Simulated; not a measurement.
**Rh: properties at the relaxed cell**

The task, for Rh: see whether it has a gap, which orbitals make up the states near it and how charge is shared, compare with the cell as listed and fit an equation of state.

The COD entry's cell or inner coordinates are ideal or old and differ from later refinements, so a difference from it is no clean test against experiment.

Program: an electronic-structure code. Level of theory: DFT r2SCAN, scalar-relativistic, plane waves, PAW. These are calculated values, not measurements.

1 further run of the same task is left out (set aside as unsound or not needed).

**Measured values to compare with.**

From “Thermal equation of state of rhodium characterized by XRD in a resistively heated diamond anvil cell”, 2024, pmc:11535440, for a bulk crystal of Rh: bulk modulus 264 ± 1 GPa.

The results are compared with them further down.

**1. The system as given**

The structure is cubic, space group Fm-3m (No. 225). Conventional cell: a = 3.800 Å, b = 3.800 Å, c = 3.800 Å, α = 90.00°, β = 90.00°, γ = 90.00°. Rh (site symmetry m-3m) has 12 Rh at 2.69 Å as nearest neighbours.

Structure file:

```cif
data_structure
_symmetry_space_group_name_H-M 'P 1'
_symmetry_Int_Tables_number 1
_cell_length_a 2.6869
_cell_length_b 2.6869
_cell_length_c 2.6869
_cell_angle_alpha 60.000
_cell_angle_beta 60.000
_cell_angle_gamma 60.000
_cell_volume 13.72
loop_
_atom_site_label
_atom_site_type_symbol
_atom_site_fract_x
_atom_site_fract_y
_atom_site_fract_z
_atom_site_occupancy
Rh1 Rh 0.00000 0.00000 0.00000 1
```

This cell was relaxed beforehand with the same method: volume 13.72 Å³/atom, gap on the mesh none (metal).

**2. Static run: bands, density of states and charges**

Contents of input.yaml:

```yaml
crystal:
  lattice:
    - [0.0, 1.8999524424, 1.8999524424]
    - [1.8999524424, 0.0, 1.8999524424]
    - [1.8999524424, 1.8999524424, 0.0]
  atoms:
    - { symbol: Rh, position: [0.0, 0.0, 0.0] }
basis:
  ecutwfc: 500
kpoints:
  mp_grid: { grid: [18, 18, 18] }
  band_path:
    path:
      - [[0.0, 0.0, 0.0], [0.5, 0.0, 0.5], [0.625, 0.25, 0.625]]
      - [[0.375, 0.375, 0.75], [0.0, 0.0, 0.0], [0.5, 0.5, 0.5], [0.5, 0.25, 0.75], [0.5, 0.0, 0.5]]
    npoints: 14
hamiltonian:
  xc: r2scan
scf:
  occupations: { method: gaussian, width: 0.1 }
  n_extra_bands: 6
output:
  forces: true
  stress: true
  eigenvalues: true
  populations: true
  dos: { projected: true, de: 0.02, nscf_kmesh: { grid: [27, 27, 27] } }
  bader: true
  write_density: true
  write_potential: true
  elf: true
  volumetric_format: npy
```

On the command line:

```console
$ dft run input.yaml --threads 1 --pin off --max-ram 2560MiB --backend cpu --events-out ev --progress --plain --runs-dir out
```

What it wrote:

```text
Warning: RAYON_NUM_THREADS=1 ignored (pool sized by the plan → 1); use --threads N
scf.n_extra_bands = 6 over 9 filled bands (N_el = 17.0): the run solves 15 bands
Engine: dft, x86_64-unknown-linux-gnu
Pseudopotentials: kind: paw
Pseudopotential: Rh, paw, valence charge 17, recommended cutoff 500 eV (meta_gga), Rh.paw
Functional definition: r2SCAN
  parameter k0 = 0.174
  parameter k1 = 0.065
  parameter a1 = 4.9479
  exchange = r2scan_x(k0 = k0, k1 = k1, a1 = a1)
  correlation = r2scan_c
Crystal: 1 atoms, lattice volume = 13.717 Å³
Basis set: ecut = 500 eV, 331 PW (Γ), exchange–correlation on 80×80×80 points (64 copies of the dense FFT grid, shifted against one another)
Bands: 15, of which v1, the nominal top of the filled ones, is band 9 counted from 1 (8 counted from 0)
Symmetry: 48 space group operations
Space group: Fm-3m (ITA 225), of the structure as read, at distance tolerance 2.4e-5 Å
k-points: 195 of 5832
Non-local potential: Rh, projectors of the file, l = 0: 3, l = 1: 2, l = 2: 2, l = 3: 1
PAW form: soft (Blöchl's): semilocal exchange-correlation on the pseudo side does not see the compensation charge
PAW frozen core: Rh, regenerated for the run's functional (the file was generated under x = pbe(κ = 0.804, μ = 0.2195149727645171), c = pbe(β = 0.06672455060314922))
PAW one-centre angular grid: Rh, 590 points (default); XC on 160 Gauss nodes
Initial density: superposition of atomic densities (neutral atoms: chi_scale 0, normalization atom), corrected by the library's trained network
Initial wavefunctions: pseudopotential atomic-orbital guess
Functional: x = r2scan, c = r2scan; τ floored in thin density (d = 2e-4 eV/Å³)
SCF iter   1: F=—  HF=-6415.264471 eV  |F-HF|=—  |Δ(HF+E_count)|=         —  Δρ=1.01e-2  dr2=3.78e-3  dr2_τ=9.89e-3  ethr=1.77e-3  ⟨swp⟩=5.8  Hψ=16268  notcnv=0  defer=62
preconditioner: auto → none  [metal: Δε(μ)=0.017 eV  Ē_g=18.959 eV  σ=0.100 eV  W_gap=0.10  n_scr=0 (ndim 8)  ℏωp=30.1 eV  f_vac=0.000  D(μ)=1.36/eV (n_scr^D=14)]
SCF iter   2: F=—  HF=-6415.275429 eV  |F-HF|=—  |Δ(HF+E_count)|=   1.10e-2  Δρ=5.46e-3  dr2=1.18e-3  dr2_τ=1.91e-4  ethr=2.22e-5  ⟨swp⟩=2.1  Hψ=6341  notcnv=0  defer=269
SCF iter   3: F=—  HF=-6415.275757 eV  |F-HF|=—  |Δ(HF+E_count)|=   3.29e-4  Δρ=5.77e-4  dr2=3.46e-5  dr2_τ=7.99e-6  ethr=6.95e-6  ⟨swp⟩=2.4  Hψ=4258  notcnv=0  defer=269
SCF iter   4: F=—  HF=-6415.275770 eV  |F-HF|=—  |Δ(HF+E_count)|=   1.32e-5  Δρ=2.28e-4  dr2=3.91e-6  dr2_τ=1.07e-6  ethr=2.03e-7  ⟨swp⟩=2.0  Hψ=3704  notcnv=0  defer=269
SCF iter   5: F=—  HF=-6415.275771 eV  |F-HF|=—  |Δ(HF+E_count)|=   4.89e-7  Δρ=7.80e-5  dr2=4.09e-7  dr2_τ=6.62e-8  ethr=2.30e-8  ⟨swp⟩=2.4  Hψ=3953  notcnv=0  defer=269
SCF iter   6: F=-6415.275772 eV  HF=-6415.275772 eV  |F-HF|=6.37e-9  |Δ(HF+E_count)|=   9.24e-7  Δρ=6.90e-6  dr2=2.37e-9  dr2_τ=1.21e-9  ethr=5.88e-10  ⟨swp⟩=12.6  Hψ=19386  notcnv=0
SCF 1 converged in 6 iterations: F = -6415.275772 eV  dr2 = 2.37e-9
NSCF: frozen V_eff on 86 k-points
NSCF: frozen V_eff on 560 k-points
SCF converged after 6 iterations
Free energy (F): -6415.275772 eV
Harris-Foulkes:  -6415.275772 eV  (|F-HF|=6.37e-9)
Internal energy: -6415.268964 eV  (E = F + TS)
E sigma→0 (E₀):  -6415.272368 eV
Entropy (-TS):   -0.006808 eV (-6.808 meV/atom)
Fermi energy:    22.275778 eV
--- Per-component energies (eV) ---
  E_band       = -101.567338
  E_kinetic    = 573.197387
  E_local      = -1561.127627  (includes V_loc(G=0)·N_el)
  E_nonlocal   = 355.302840
  E_hartree    = 549.334597
  E_xc         = -216.846891
  E_vxc        = -314.182994  (∫ρ·V_xc dr)
  E_paw        = -3604.185029  (= ΣΔE_a)
  E_vpaw       = -274.681396  (= ΣTr[D̂ρ^β])
  E_aug_tail   = 0.000696  (compensation charges beyond the density's cutoff)
  E_vtau       = 21.253792  (kinetic-family band-sum trace: ∫τ·v_τ [+ j·A + Jᵃ·Aᵃ] dr)
  E_ewald      = -2510.574980
  E_core_change = -0.369959  (= ΣΔE_core)
  E_smearing   = -0.006808  (= −TS)
  E_closure    = -0.000000  (closes the sum)
  Σ components = -6415.275772   (vs F -6415.275772, Δ=0.00e0)
--- Forces (eV/Å), atoms counted from 1 ---
  atom   1  Rh    -0.00000000     0.00000000     0.00000000
  max |Σ_I F_I| component: 1.44e-31 eV/Å
--- Stress (GPa, compression-positive) ---
       -0.004339       0.000000      -0.000000
        0.000000      -0.004339       0.000000
       -0.000000      -0.000000      -0.004339
  P = ⅓ Tr σ = -0.0043 GPa (-0.043 kbar)
--- Band table (eV; the first three rows and the last of 195) ---
  k-point 0: bands = ["-58.8841", "-25.5178", "-25.5178", "-25.5178", "14.1048", "19.0888", "19.0888", "19.0888", "21.1895", "21.1895", "38.7470", "44.3960", "44.3960", "44.3960", "50.7155"]
  k-point 1: bands = ["-58.8804", "-25.5422", "-25.5211", "-25.5211", "14.2351", "19.0309", "19.1398", "19.1398", "21.1613", "21.1613", "38.9329", "43.7277", "44.5832", "44.5832", "51.4533"]
  k-point 2: bands = ["-58.8697", "-25.6121", "-25.5306", "-25.5306", "14.6083", "18.8869", "19.2727", "19.2727", "21.1015", "21.1015", "39.4310", "42.2980", "45.1278", "45.1278", "52.0062"]
  k-point 194: bands = ["-58.7188", "-26.0710", "-25.9928", "-25.8123", "17.0011", "17.8753", "18.8386", "21.0578", "23.3205", "31.6020", "33.1614", "34.1863", "35.5760", "48.1692", "49.4686"]
--- Löwdin populations: 1 site ---
  site symbol       q [e]
     0     Rh     16.9023
  spilling = 0.005748 (of n_electrons = 17.000000)
--- Bader charges: 1 site ---
  site symbol  charge [e]  shift [e]
     0     Rh      0.0000     0.0000
  estimated error of the sums over rays = 6.3e-7 e
```

Run time: 23 s. Hardware: 1 thread of Intel Xeon Platinum 8259CL at 2.50GHz (Skylake/Cascade Lake), shared host; peak memory 0.41 GiB.

By site:

| atom | Löwdin electrons | Bader charge (e) | Bader volume (Å³) |
| --- | --- | --- | --- |
| Rh1 | 16.90 | +0.00 | 13.7 |

From bands.tsv, the levels nearest the Fermi level at the path's corners, in eV from the Fermi level:

| point | band 5 | band 6 | band 7 | band 8 | band 9 | band 10 |
| --- | --- | --- | --- | --- | --- | --- |
| Γ | -8.17 | -3.19 | -3.19 | -3.19 | -1.09 | -1.09 |
| X | -6.56 | -6.19 | 0.50 | 1.04 | 1.04 | 3.50 |
| U | -5.73 | -4.95 | -2.12 | -0.77 | 0.41 | 8.28 |
| K | -5.73 | -4.95 | -2.12 | -0.77 | 0.41 | 8.28 |
| Γ | -8.17 | -3.19 | -3.19 | -3.19 | -1.09 | -1.09 |
| L | -6.35 | -3.30 | -3.30 | 0.58 | 0.58 | 0.91 |
| W | -5.22 | -3.94 | -3.94 | -1.29 | 1.04 | 10.13 |
| X | -6.56 | -6.19 | 0.50 | 1.04 | 1.04 | 3.50 |

Counts of states by energy window (eV from the Fermi level), total and by projection:

| from | to | total | Rh 5s | Rh 4d |
| --- | --- | --- | --- | --- |
| -8 | -7 | 0.05 | 0.05 | 0.00 |
| -7 | -6 | 0.37 | 0.14 | 0.23 |
| -6 | -5 | 1.68 | 0.23 | 1.44 |
| -5 | -4 | 1.23 | 0.05 | 1.16 |
| -4 | -3 | 1.41 | 0.07 | 1.32 |
| -3 | -2 | 1.70 | 0.09 | 1.58 |
| -2 | -1 | 1.39 | 0.06 | 1.30 |
| -1 | 0 | 1.18 | 0.04 | 1.11 |
| 0 | 1 | 1.46 | 0.05 | 1.40 |
| 1 | 2 | 0.24 | 0.08 | 0.14 |
| 2 | 3 | 0.22 | 0.10 | 0.09 |
| 3 | 4 | 0.23 | 0.11 | 0.06 |
| 4 | 5 | 0.23 | 0.10 | 0.04 |
| 5 | 6 | 0.21 | 0.08 | 0.03 |

Below -8 eV lie 8 or so more states.

Axes a, b and c in the maps are those of this run's conventional cell (a, b, c = 3.800, 3.800, 3.800 Å).

Density in a lattice plane of the grid's cell (edges 3.80 and 3.80 Å, at 0.000 of the third edge), which holds Rh.

Ten even steps from ' ' (0.16 e/Å³) to '@' (15.02 e/Å³):
```
%%%%**==::..                          ..::==**%%
**++==--..                              ..--==++
----::..                                  ..::--
......                                      ....
                                                
                    ..........                  
                  ..::------::..                
                ..--==++**++==--..              
              ..::==**%%%%%%**==::..            
              ..--++##@@@@@@##++--..            
              ..::==**%%%%%%**==::..            
                ..--==++**++==--..              
                  ..::------::..                
                    ..........                  
                                                
......                                      ....
----::..                                  ..::--
**++==--..                              ..--==++
%%%%**==::..                          ..::==**%%
@@@@##++--..                          ..--++##@@
```
Columns run along the first of these edges and rows up along the second, over one cell in 24 and 20 even steps from the bottom left corner. Atoms in the plane (fractional): Rh at (0.00, 0.00), Rh at (0.50, 0.50).

ELF in the same plane.

Ten even steps from '0' (0.17) to '9' (0.77):
```
999975200000000000257999
999763100000000000136799
887531001000000000013578
654311111000000011111345
221111111112221111111112
000011111345654311111000
000010013578887531000000
000000136799999763100000
000000257999999975200000
000000258999999985200000
000000257999999975200000
000000136799999763100000
000000013578887531001000
000011111345654311111000
221111111112221111111112
654311111000000011111345
887531000000000010013578
999763100000000000136799
999975200000000000257999
999985200000000000258999
```
Columns run along the first of these edges and rows up along the second, over one cell in 24 and 20 even steps from the bottom left corner. Atoms in the plane (fractional): Rh at (0.00, 0.00), Rh at (0.50, 0.50).

Both are smooth fields of the valence electrons: close to the nuclei they are not physical.

**3. Back to the database's cell**

Contents of input.yaml:

```yaml
crystal:
  lattice:
    - [0.0, 1.89785, 1.89785]
    - [1.89785, 0.0, 1.89785]
    - [1.89785, 1.89785, 0.0]
  atoms:
    - { symbol: Rh, position: [0.0, 0.0, 0.0] }
basis:
  ecutwfc: 500
kpoints:
  mp_grid: { grid: [18, 18, 18] }
hamiltonian:
  xc: r2scan
scf:
  occupations: { method: gaussian, width: 0.1 }
output:
  forces: true
  stress: true
  eigenvalues: true
  populations: true
```

On the command line:

```console
$ dft run input.yaml --threads 1 --pin off --max-ram 2560MiB --backend cpu --events-out ev --progress --plain --runs-dir out
```

What it wrote, shortened:

```text
Warning: RAYON_NUM_THREADS=1 ignored (pool sized by the plan → 1); use --threads N
[...]
[... 3 set-up lines as earlier in the session ...]
[...]
Crystal: 1 atoms, lattice volume = 13.671 Å³
Basis set: ecut = 500 eV, 331 PW (Γ), exchange–correlation on 80×80×80 points (64 copies of the dense FFT grid, shifted against one another)
Bands: 13, of which v1, the nominal top of the filled ones, is band 9 counted from 1 (8 counted from 0)
[... 2 set-up lines as earlier in the session ...]
k-points: 195 of 5832
[...]
SCF iter   1: F=—  HF=-6415.264114 eV  |F-HF|=—  |Δ(HF+E_count)|=         —  Δρ=1.01e-2  dr2=3.74e-3  dr2_τ=9.97e-3  ethr=1.77e-3  ⟨swp⟩=5.2  Hψ=14350  notcnv=0
[...]
SCF iter   6: F=-6415.275639 eV  HF=-6415.275639 eV  |F-HF|=8.59e-10  |Δ(HF+E_count)|=   7.37e-7  Δρ=1.02e-5  dr2=2.98e-9  dr2_τ=5.11e-9  ethr=5.88e-10  ⟨swp⟩=6.1  Hψ=12174  notcnv=0
[...]
SCF converged after 6 iterations
Free energy (F): -6415.275639 eV
[...]
E sigma→0 (E₀):  -6415.272255 eV
Entropy (-TS):   -0.006767 eV (-6.767 meV/atom)
Fermi energy:    22.371744 eV
[...]
--- Forces (eV/Å), atoms counted from 1 ---
  atom   1  Rh     0.00000000     0.00000000     0.00000000
[...]
--- Stress (GPa, compression-positive) ---
        0.941556       0.000000      -0.000000
       -0.000000       0.941556      -0.000000
        0.000000       0.000000       0.941556
  P = ⅓ Tr σ = 0.9416 GPa (9.416 kbar)
--- Band table (eV; the first three rows and the last of 195) ---
  k-point 0: bands = ["-58.7991", "-25.4281", "-25.4281", "-25.4281", "14.1756", "19.1680", "19.1680", "19.1680", "21.2802", "21.2802", "38.8391", "44.5062", "44.5062"]
[...]
--- Löwdin populations: 1 site ---
  site symbol       q [e]
     0     Rh     16.9022
  spilling = 0.005752 (of n_electrons = 17.000000)
```

It took 8 s on 1 thread of Intel Xeon Platinum 8259CL at 2.50GHz (Skylake/Cascade Lake), shared host; peak memory 0.41 GiB.

By site:

| atom | Löwdin electrons |
| --- | --- |
| Rh1 | 16.90 |

**4. The cell scaled to 0.97 of its volume**

Changes to input.yaml since step 3:

```diff
@@ -2,5 +2,5 @@
   lattice:
-    - [0.0, 1.89785, 1.89785]
-    - [1.89785, 0.0, 1.89785]
-    - [1.89785, 1.89785, 0.0]
+    - [0.0, 1.8807596914, 1.8807596914]
+    - [1.8807596914, 0.0, 1.8807596914]
+    - [1.8807596914, 1.8807596914, 0.0]
   atoms:
@@ -19,2 +19 @@
   eigenvalues: true
-  populations: true
```

On the command line:

```console
$ dft run input.yaml --threads 1 --pin off --max-ram 2560MiB --backend cpu --events-out ev --progress --plain --runs-dir out
```

What it wrote, shortened:

```text
Warning: RAYON_NUM_THREADS=1 ignored (pool sized by the plan → 1); use --threads N
[...]
[... 3 set-up lines as earlier in the session ...]
[...]
Crystal: 1 atoms, lattice volume = 13.305 Å³
Basis set: ecut = 500 eV, 331 PW (Γ), exchange–correlation on 80×80×80 points (64 copies of the dense FFT grid, shifted against one another)
Bands: 13, of which v1, the nominal top of the filled ones, is band 9 counted from 1 (8 counted from 0)
[... 2 set-up lines as earlier in the session ...]
k-points: 195 of 5832
[...]
SCF iter   1: F=—  HF=-6415.251844 eV  |F-HF|=—  |Δ(HF+E_count)|=         —  Δρ=1.03e-2  dr2=3.73e-3  dr2_τ=1.10e-2  ethr=1.77e-3  ⟨swp⟩=5.3  Hψ=14456  notcnv=0
[...]
SCF iter   6: F=-6415.264204 eV  HF=-6415.264204 eV  |F-HF|=1.57e-9  |Δ(HF+E_count)|=   5.49e-7  Δρ=7.89e-6  dr2=1.90e-9  dr2_τ=3.84e-9  ethr=5.88e-10  ⟨swp⟩=6.1  Hψ=12194  notcnv=0
[...]
SCF converged after 6 iterations
Free energy (F): -6415.264204 eV
[...]
E sigma→0 (E₀):  -6415.260983 eV
Entropy (-TS):   -0.006442 eV (-6.442 meV/atom)
Fermi energy:    23.168437 eV
[...]
--- Forces (eV/Å), atoms counted from 1 ---
  atom   1  Rh    -0.00000000     0.00000000    -0.00000000
[...]
--- Stress (GPa, compression-positive) ---
        9.295989       0.000000       0.000000
       -0.000000       9.295989       0.000000
       -0.000000      -0.000000       9.295989
  P = ⅓ Tr σ = 9.2960 GPa (92.960 kbar)
--- Band table (eV; the first three rows and the last of 195) ---
  k-point 0: bands = ["-58.0936", "-24.6827", "-24.6827", "-24.6827", "14.7656", "19.8248", "19.8248", "19.8248", "22.0331", "22.0331", "39.6000", "45.4147", "45.4147"]
[...]
```

Wall time 5.2 s (1 thread of Intel Xeon Platinum 8259CL at 2.50GHz (Skylake/Cascade Lake), shared host); peak memory 0.39 GiB.

**5. The cell scaled to 1.03 of its volume**

Contents of input.yaml:

```yaml
crystal:
  lattice:
    - [0.0, 1.9187650762, 1.9187650762]
    - [1.9187650762, 0.0, 1.9187650762]
    - [1.9187650762, 1.9187650762, 0.0]
  atoms:
    - { symbol: Rh, position: [0.0, 0.0, 0.0] }
basis:
  ecutwfc: 500
kpoints:
  mp_grid: { grid: [18, 18, 18] }
hamiltonian:
  xc: r2scan
scf:
  occupations: { method: gaussian, width: 0.1 }
output:
  forces: true
  stress: true
  eigenvalues: true
  write_density: true
  write_potential: true
  elf: true
  volumetric_format: npy
```

On the command line:

```console
$ dft run input.yaml --threads 1 --pin off --max-ram 2560MiB --backend cpu --events-out ev --progress --plain --runs-dir out
```

What it wrote, shortened:

```text
Warning: RAYON_NUM_THREADS=1 ignored (pool sized by the plan → 1); use --threads N
[...]
[... 3 set-up lines as earlier in the session ...]
[...]
Crystal: 1 atoms, lattice volume = 14.128 Å³
Basis set: ecut = 500 eV, 339 PW (Γ), exchange–correlation on 80×80×80 points (64 copies of the dense FFT grid, shifted against one another)
Bands: 13, of which v1, the nominal top of the filled ones, is band 9 counted from 1 (8 counted from 0)
[... 2 set-up lines as earlier in the session ...]
k-points: 195 of 5832
[...]
SCF iter   1: F=—  HF=-6415.254779 eV  |F-HF|=—  |Δ(HF+E_count)|=         —  Δρ=1.01e-2  dr2=3.76e-3  dr2_τ=9.00e-3  ethr=1.77e-3  ⟨swp⟩=5.3  Hψ=14391  notcnv=0
[...]
SCF iter   6: F=-6415.265526 eV  HF=-6415.265526 eV  |F-HF|=3.50e-9  |Δ(HF+E_count)|=   9.47e-7  Δρ=1.25e-5  dr2=4.32e-9  dr2_τ=7.54e-9  ethr=5.88e-10  ⟨swp⟩=10.0  Hψ=17782  notcnv=0
[...]
SCF converged after 6 iterations
Free energy (F): -6415.265526 eV
[...]
E sigma→0 (E₀):  -6415.261938 eV
Entropy (-TS):   -0.007176 eV (-7.176 meV/atom)
Fermi energy:    21.435581 eV
[...]
--- Forces (eV/Å), atoms counted from 1 ---
  atom   1  Rh    -0.00000000     0.00000000    -0.00000000
[...]
--- Stress (GPa, compression-positive) ---
       -7.733477       0.000000       0.000000
       -0.000000      -7.733477       0.000000
       -0.000000      -0.000000      -7.733477
  P = ⅓ Tr σ = -7.7335 GPa (-77.335 kbar)
--- Band table (eV; the first three rows and the last of 195) ---
  k-point 0: bands = ["-59.6297", "-26.3027", "-26.3027", "-26.3027", "13.4880", "18.3940", "18.3940", "18.3940", "20.3948", "20.3948", "37.9352", "43.4251", "43.4251"]
[...]
```

It took 9.5 s on 1 thread of Intel Xeon Platinum 8259CL at 2.50GHz (Skylake/Cascade Lake), shared host; peak memory 0.41 GiB.

Axes a, b and c in the maps are those of this run's conventional cell (a, b, c = 3.838, 3.838, 3.838 Å).

Density in a lattice plane of the grid's cell (edges 3.84 and 3.84 Å, at 0.000 of the third edge), which holds Rh.

Ten even steps from ' ' (0.15 e/Å³) to '@' (15.02 e/Å³):
```
%%%%**==::..                          ..::==**%%
**++==--..                              ..--==++
----::..                                  ..::--
....                                          ..
                                                
                      ......                    
                  ..::------::..                
                ..--==++**++==--..              
              ..::==**%%%%%%**==::..            
              ..::++##@@@@@@##++::..            
              ..::==**%%%%%%**==::..            
                ..--==++**++==--..              
                  ..::------::..                
                      ......                    
                                                
....                                          ..
----::..                                  ..::--
**++==--..                              ..--==++
%%%%**==::..                          ..::==**%%
@@@@##++::..                          ..::++##@@
```
Columns run along the first of these edges and rows up along the second, over one cell in 24 and 20 even steps from the bottom left corner. Atoms in the plane (fractional): Rh at (0.00, 0.00), Rh at (0.50, 0.50).

ELF in the same plane.

Ten even steps from ' ' (0.17) to '@' (0.77):
```
@@@@@@%%##++::                      ::++##%%@@@@
@@@@@@##++--..                      ..--++##@@@@
%%%%##++--..  ....              ....  ..--++##%%
**++==--..........              ..........--==++
::::..................::::::..................::
        ..........--==++**++==--..........      
        ....  ..--++##%%%%%%##++--..  ....      
            ..--++##@@@@@@@@@@##++--..          
            ::++##%%@@@@@@@@@@%%##++::          
          ..::++%%@@@@@@@@@@@@@@%%++::..        
            ::++##%%@@@@@@@@@@%%##++::          
            ..--++##@@@@@@@@@@##++--..          
        ....  ..--++##%%%%%%##++--..  ....      
        ..........--==++**++==--..........      
::::..................::::::..................::
**++==--..........              ..........--==++
%%%%##++--..  ....              ....  ..--++##%%
@@@@@@##++--..                      ..--++##@@@@
@@@@@@%%##++::                      ::++##%%@@@@
@@@@@@@@%%++::..                  ..::++%%@@@@@@
```
Columns run along the first of these edges and rows up along the second, over one cell in 24 and 20 even steps from the bottom left corner. Atoms in the plane (fractional): Rh at (0.00, 0.00), Rh at (0.50, 0.50).

Both are smooth fields of the valence electrons: close to the nuclei they are not physical.

[end of part 1 of 2]
